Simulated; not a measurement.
# OsO2 (P4_2/mnm): other levels of theory at one geometry

The task here is to estimate one member of a computed series from the others.

Computed with an electronic-structure code (DFT at several levels, plane waves, PAW, unless a step's input says otherwise).

1 further run of the same task is left out (it didn't finish). Runs told in other sessions of the task aren't counted.

**Starting point**

It takes space group P4_2/mnm (No. 136, tetragonal). The conventional cell has a = 4.506 Å, b = 4.506 Å, c = 3.209 Å, α = 90.00°, β = 90.00°, γ = 90.00°. Os (site symmetry mmm) is surrounded by 6 O at 1.96 to 2.02 Å. O (site symmetry m2m) has 3 Os at 1.96 to 2.02 Å in its first shell of neighbours.

As a file:

```
Os O
1.0
     4.50602    0.00000    0.00000
     0.00000    4.50602    0.00000
     0.00000    0.00000    3.20873
Os O
2 4
Direct
  0.00000 0.00000 0.00000
  0.50000 0.50000 0.50000
  0.30823 0.30823 0.00000
  0.19177 0.80823 0.50000
  0.69177 0.69177 0.00000
  0.80823 0.19177 0.50000
```

This cell comes from an earlier session at PBE: 10.858 Å³/atom at 0.00 GPa, on a 6×6×10 mesh, metallic, no moment left.

Levels to run: PBE+SOC, moments along [001]; r²SCAN; PBEsol; LDA. Hardware: 4 threads of Arm Neoverse V1, shared host.

The first run:

input.yaml

```yaml
crystal:
  lattice:
    - [4.5060234536, 0.0, 0.0]
    - [0.0, 4.5060234536, 0.0]
    - [0.0, 0.0, 3.2087332268]
  atoms:
    - { symbol: Os, position: [0.0, 0.0, 0.0], spin: 2.0, spin_axis: [0.0, 0.0, 1.0] }
    - { symbol: Os, position: [0.5, 0.5, 0.5], spin: 2.0, spin_axis: [0.0, 0.0, 1.0] }
    - { symbol: O, position: [0.3082343198, 0.3082343198, 0.0] }
    - { symbol: O, position: [0.1917656802, 0.8082343198, 0.5] }
    - { symbol: O, position: [0.6917656802, 0.6917656802, 0.0] }
    - { symbol: O, position: [0.8082343198, 0.1917656802, 0.5] }
basis:
  ecutwfc: 420
  ecutrho_ratio: 4
kpoints:
  mp_grid: { grid: [6, 6, 10] }
hamiltonian:
  xc: pbe
scf:
  occupations: { method: gaussian, width: 0.05 }
output:
  forces: true
  stress: true
  eigenvalues: true
  populations: true
  dos: { projected: true, de: 0.02 }
  write_density: true
  write_potential: true
  elf: true
  volumetric_format: npy
magnetization:
  noncollinear: true
  spin_orbit: true
```

Command:

```
dft run input.yaml --threads 4 --pin off --max-ram 7168MiB --backend cpu --events-out ev --progress --plain --runs-dir out
```

Steps of the session up to this table: PBE+SOC, moments along [001]; r²SCAN; PBEsol; LDA.

One of the session's tables, all rows but one given; the rest of the session is left out.

| level | pressure (GPa) |
| --- | --- |
| PBE | 0.0 |
| LDA | -15.8 |
| PBEsol | -9.2 |
| PBE+SOC, moments along [001] | 1.7 |
| r²SCAN | ? |

Estimate the missing values for r²SCAN.

**Answer.** pressure (GPa): -6.5. In the column «pressure (GPa)» it lies between PBEsol (-9.2) and PBE (0.0).

Total energies of different levels have different zeros and can't be compared.

To keep in mind: Warnings in the runs' records: seeded moment not kept, stress scf threshold loose, stability check not made.

Time and hardware: 5 timed runs behind this (inputs of 6 atoms) took 4.8 to 53 s of wall time each (median 30 s), on 4 threads of Arm Neoverse V1. For example: LDA single point, 4.8 s; PBEsol single point, 5.1 s; r2SCAN single point, 30 s; PBE single point with spin-orbit coupling, 53 s. This isn't a like-for-like benchmark. The machines were shared, and the program was a development build.
